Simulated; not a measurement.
Magnetic orders of MnH$_{2}$O$_{2}$

These are results of DFT PBE, scalar-relativistic, plane waves, PAW, not measurements.

```
Mn H O
1.0
     3.60676    0.00000    0.00000
    -1.80338    3.12355    0.00000
     0.00000    0.00000    4.46754
Mn H O
1 2 2
Direct
  0.33333 0.66667 0.97724
  0.00000 0.00000 0.01704
  0.66667 0.33333 0.42546
  0.00000 0.00000 0.79579
  0.66667 0.33333 0.20694
```

```json
{
 "plane-wave cutoff": "420 eV",
 "Γ-centred k-mesh": "12×12×6",
 "occupation rule": "Gaussian smearing, 0.02 eV",
 "list of starting moments (μB, in atom order)": "4 0 0 0 0",
 "check for lower electronic states after the SCF": "on"
}
```

Each order was relaxed in cell and atoms. No Hubbard U is used, and semilocal functionals often make open-shell oxides metallic. Site moments are spin moments in atom-centred spheres that scale with the neighbour distance. The states are those that the runs reached from these starts; a lower one can exist. No antiferromagnetic start is among these.

**Question.** Order the starts by the energy of the state that they reach, lowest first.
A. ferromagnetic
B. no spin

**Answer.** A (0.00 meV/atom), B (408 meV/atom).

| start | ends | energy above lowest (meV/atom) | site moments (μB) | gap on mesh (eV) | volume (Å³/atom) |
| --- | --- | --- | --- | --- | --- |
| no spin | non-magnetic | 408 | none over 0.05 | metal | 8.12 |
| ferromagnetic | ferromagnetic | 0.00 | Mn +4.09, O +0.05 | 0.75 | 10.72 |

Cost: 2 runs of about 9.8 core-minutes in all, on Arm Neoverse V2 (shared hosts).